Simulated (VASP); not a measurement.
# BP: 2 changes to a working input (phonon-limited transport)

BP, F-43m (no. 216), 2 atoms in the cell. PBE, Boltzmann transport, phonon-limited lifetimes; PAW potentials P, B (PBE set).

This input works:

INCAR.step1:
```
SYSTEM = BP
PREC     = Accurate       ! precision mode
ENCUT    = 420            ! plane-wave cutoff, eV
EDIFF    = 1E-8           ! SCF threshold, eV
LREAL    = .FALSE.        ! projectors in reciprocal space
LASPH    = .TRUE.         ! aspherical terms in the spheres
LWAVE    = .FALSE.        ! write WAVECAR
LCHARG   = .FALSE.        ! write CHGCAR
ALGO     = Normal         ! electronic algorithm
NELM     = 100            ! most SCF steps
ISMEAR   = 0              ! smearing method
SIGMA    = 0.01           ! smearing width, eV
EFERMI   = MIDGAP       
GGA      = PE             ! functional
IBRION   = 2              ! ionic algorithm
ISIF     = 3              ! what is computed and relaxed
NSW      = 60             ! ionic steps
EDIFFG   = -0.001         ! ionic threshold
```

INCAR.step2, as INCAR.step1 but for:
```
- IBRION = 2
- ISIF = 3
- NSW = 60
- EDIFFG = -0.001
+ LEPSILON = .TRUE.
```

INCAR.step3:
```
SYSTEM = BP
PREC     = Accurate       ! precision mode
ENCUT    = 420            ! plane-wave cutoff, eV
EDIFF    = 1E-7           ! SCF threshold, eV
LREAL    = .FALSE.        ! projectors in reciprocal space
LASPH    = .TRUE.         ! aspherical terms in the spheres
LWAVE    = .FALSE.        ! write WAVECAR
LCHARG   = .FALSE.        ! write CHGCAR
ALGO     = Normal         ! electronic algorithm
NELM     = 100            ! most SCF steps
ISMEAR   = 0              ! smearing method
SIGMA    = 0.01           ! smearing width, eV
EFERMI   = MIDGAP       
GGA      = PE             ! functional
IBRION   = 6              ! ionic algorithm
NFREE    = 2            
POTIM    = 0.015          ! step
NSW      = 1              ! ionic steps
ELPH_POT_GENERATE= .TRUE.       
ELPH_POT_LATTICE= 0.0000000000 2.2733026608 2.2733026608 2.2733026608 0.0000000000 2.2733026608 2.2733026608 2.2733026608 0.0000000000
PHON_DIELECTRIC= 9.21259 0.00000 0.00000 0.00000 9.21259 0.00000 0.00000 0.00000 9.21259
PHON_BORN_CHARGES= 0.47697 0.00000 0.00000 0.00000 0.47697 0.00000 0.00000 0.00000 0.47697 -0.47697 0.00000 0.00000 0.00000 -0.47697 0.00000 0.00000 0.00000 -0.47697
KPAR     = 2             
```

INCAR.step4:
```
SYSTEM = BP
PREC     = Accurate       ! precision mode
ENCUT    = 420            ! plane-wave cutoff, eV
EDIFF    = 1E-8           ! SCF threshold, eV
LREAL    = .FALSE.        ! projectors in reciprocal space
LASPH    = .TRUE.         ! aspherical terms in the spheres
LWAVE    = .FALSE.        ! write WAVECAR
LCHARG   = .FALSE.        ! write CHGCAR
ALGO     = Normal         ! electronic algorithm
NELM     = 100            ! most SCF steps
ISMEAR   = 0              ! smearing method
SIGMA    = 0.01           ! smearing width, eV
EFERMI   = MIDGAP       
GGA      = PE             ! functional
ELPH_MODE= TRANSPORT    
ELPH_SCATTERING_APPROX= SERTA        
ELPH_ISMEAR= -24          
KPAR     = 8            
ELPH_SELFEN_CARRIER_DEN= -1e17 1e17   
ELPH_SELFEN_TEMPS= 200 300 400  
TRANSPORT_NEDOS= 501          
ELPH_FERMI_NEDOS= 2001         
ELPH_NBANDS= 12            
```

KPOINTS.step1:
```
k-points
0
Gamma
  11 11 11
```

KPOINTS.step2:
```
k-points
0
Gamma
  12 12 12
```

KPOINTS.step3:
```
Automatic mesh
0
Gamma
  2 2 2
  0 0 0
```

KPOINTS.step4:
```
k-points
0
Gamma
  7 7 7
```

KPOINTS_ELPH:
```
Automatic mesh
0
Gamma
  18 18 18
  0 0 0
```

POSCAR.step1:
```
BP
1.0
    0.0000000000      2.2690000000      2.2690000000
    2.2690000000      0.0000000000      2.2690000000
    2.2690000000      2.2690000000      0.0000000000
P B
1 1
Direct
    0.7500000000      0.7500000000      0.7500000000
    0.0000000000      0.0000000000      0.0000000000
```

POSCAR.step2:
```
P  B
 1.0000000000000000
     0.0000000000000000    2.2733026607778597    2.2733026607778597
     2.2733026607778597   -0.0000000000000000    2.2733026607778597
     2.2733026607778597    2.2733026607778597   -0.0000000000000000
 P   B
   1   1
Direct
  0.7500000000000000  0.7500000000000000  0.7500000000000000
  0.0000000000000000  0.0000000000000000 -0.0000000000000000
```

POSCAR.step3:
```
P  B
 1.0000000000000000
     0.0000000000000000    6.8199079823335786    6.8199079823335786
     6.8199079823335786    0.0000000000000000    6.8199079823335786
     6.8199079823335786    6.8199079823335786    0.0000000000000000
 P   B
  27  27
Direct
  0.2500000000000000  0.2500000000000000  0.2500000000000000
  0.2500000000000000  0.2500000000000000  0.5833333333333333
  0.2500000000000000  0.2500000000000000  0.9166666666666665
  0.2500000000000001  0.5833333333333334  0.2499999999999999
  0.2499999999999999  0.5833333333333334  0.5833333333333334
  0.2500000000000000  0.5833333333333333  0.9166666666666664
  0.2500000000000000  0.9166666666666665  0.2500000000000000
  0.2499999999999999  0.9166666666666664  0.5833333333333334
  0.2500000000000001  0.9166666666666669  0.9166666666666663
  0.5833333333333334  0.2500000000000001  0.2499999999999999
  0.5833333333333334  0.2499999999999999  0.5833333333333334
  0.5833333333333333  0.2500000000000000  0.9166666666666664
  0.5833333333333333  0.5833333333333333  0.2500000000000000
  0.5833333333333333  0.5833333333333333  0.5833333333333333
  0.5833333333333333  0.5833333333333333  0.9166666666666664
  0.5833333333333330  0.9166666666666663  0.2500000000000003
  0.5833333333333333  0.9166666666666664  0.5833333333333333
  0.5833333333333334  0.9166666666666669  0.9166666666666663
  0.9166666666666665  0.2500000000000000  0.2500000000000000
  0.9166666666666664  0.2499999999999999  0.5833333333333334
  0.9166666666666669  0.2500000000000001  0.9166666666666663
  0.9166666666666663  0.5833333333333330  0.2500000000000003
  0.9166666666666664  0.5833333333333333  0.5833333333333333
  0.9166666666666669  0.5833333333333334  0.9166666666666663
  0.9166666666666665  0.9166666666666665  0.2500000000000000
  0.9166666666666665  0.9166666666666665  0.5833333333333331
  0.9166666666666665  0.9166666666666665  0.9166666666666665
  0.0000000000000000  0.0000000000000000 -0.0000000000000000
  0.0000000000000000  0.0000000000000000  0.3333333333333333
  0.0000000000000000  0.0000000000000000  0.6666666666666665
  0.0000000000000000  0.3333333333333333 -0.0000000000000000
  0.0000000000000000  0.3333333333333333  0.3333333333333333
  0.0000000000000000  0.3333333333333333  0.6666666666666665
  0.0000000000000000  0.6666666666666665 -0.0000000000000000
  0.0000000000000000  0.6666666666666665  0.3333333333333333
  0.0000000000000000  0.6666666666666665  0.6666666666666665
  0.3333333333333333  0.0000000000000000 -0.0000000000000000
  0.3333333333333333  0.0000000000000000  0.3333333333333333
  0.3333333333333333  0.0000000000000000  0.6666666666666665
  0.3333333333333333  0.3333333333333333 -0.0000000000000000
  0.3333333333333333  0.3333333333333333  0.3333333333333333
  0.3333333333333333  0.3333333333333333  0.6666666666666665
  0.3333333333333333  0.6666666666666665 -0.0000000000000000
  0.3333333333333334  0.6666666666666665  0.3333333333333332
  0.3333333333333333  0.6666666666666665  0.6666666666666665
  0.6666666666666665  0.0000000000000000 -0.0000000000000000
  0.6666666666666665  0.0000000000000000  0.3333333333333333
  0.6666666666666665  0.0000000000000000  0.6666666666666665
  0.6666666666666665  0.3333333333333333 -0.0000000000000000
  0.6666666666666665  0.3333333333333334  0.3333333333333331
  0.6666666666666665  0.3333333333333333  0.6666666666666665
  0.6666666666666665  0.6666666666666665 -0.0000000000000000
  0.6666666666666665  0.6666666666666665  0.3333333333333333
  0.6666666666666665  0.6666666666666665  0.6666666666666665
```

Commands (each step's output is kept before the next begins):
```
cat potpaw_PBE.64/P/POTCAR potpaw_PBE.64/B/POTCAR > POTCAR
cp INCAR.step1 INCAR
cp KPOINTS.step1 KPOINTS
cp POSCAR.step1 POSCAR
mpirun -np 8 vasp_std > vasp.out
cp CONTCAR POSCAR
cp INCAR.step2 INCAR
cp KPOINTS.step2 KPOINTS
cp POSCAR.step2 POSCAR
mpirun -np 8 vasp_std > vasp.out
cp INCAR.step3 INCAR
cp KPOINTS.step3 KPOINTS
cp POSCAR.step3 POSCAR
mpirun -np 8 vasp_std > vasp.out
cp CONTCAR_ELPH POSCAR
cp INCAR.step4 INCAR
cp KPOINTS.step4 KPOINTS
mpirun -np 8 vasp_std > vasp.out
```

Change A:

```
(step 4)
- ENCUT = 420
+ ENCUT = 252
```

Change B:

```
(step 4)
+ ELPH_SELFEN_DELTA = 0.5
+ ELPH_SELFEN_IMAG_SKIP = False
```

How does each of the changed runs end?

## Answer

- A: VASP stops with «error: fft grid from phelel 24 24 24 different from wf 18 18 18». Cutoff changed after the potential, grids differ.
- B: The run ends normally, but its results are wrong: hole mobility at 300 K 93.02 in place of 1535 cm^2/(V s); electron mobility at 300 K 95.61 in place of 1296 cm^2/(V s). Broadening far too wide.

The working inputs serve as the yardstick here. Their own meshes and cutoffs needn't be converged.

Run times: 4 timed runs behind this (inputs of 2 atoms; 1 unconverged or failed) lasted 20 min to 8.6 h of wall time each, on 8 MPI ranks of Intel Xeon Platinum 8488C (Sapphire Rapids). Among them: PBE relaxation, 8.6 h. The hosts were shared with other jobs, which can slow a run.
